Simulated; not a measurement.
A run of the program:

The input input.yaml:

```yaml
crystal:
  lattice:
    - [2.98806613, 0.0, 0.0]
    - [0.0, 2.98806613, 0.0]
    - [0.0, 0.0, 2.98806613]
  atoms:
    - { symbol: Ni, position: [0.0, 0.0, 0.0], spin: 1.0 }
    - { symbol: Ti, position: [0.5, 0.5, 0.5], spin: 1.0 }
hamiltonian:
  xc: pbe
  pseudopotentials: { kind: paw }
magnetization:
  spin_polarized: true
kpoints:
  mp_grid: { grid: [9, 9, 9] }
scf:
  occupations: { method: gaussian, width: 0.016 }
output:
  forces: true
  stress: true
  eigenvalues: true
```

Potentials or basis: built-in PAW.

Launch:

```bash
$ dft run input.yaml --threads 2 --pin off --max-ram 5632MiB --backend cpu --events-out ev --progress --plain --runs-dir out
```

Hardware: 2 threads of Intel(R) Xeon(R) Platinum 8175M CPU @ 2.50GHz (Skylake/Cascade Lake), on a shared host.

Q: Estimate the wall time of this run.

A: Run time: 2.3 s on 2 threads of Intel(R) Xeon(R) Platinum 8175M CPU @ 2.50GHz (Skylake/Cascade Lake), with other jobs on the host, peak memory 0.38 GiB. Counts: scf iterations 12, plane waves 485, k points 35, bands 20.
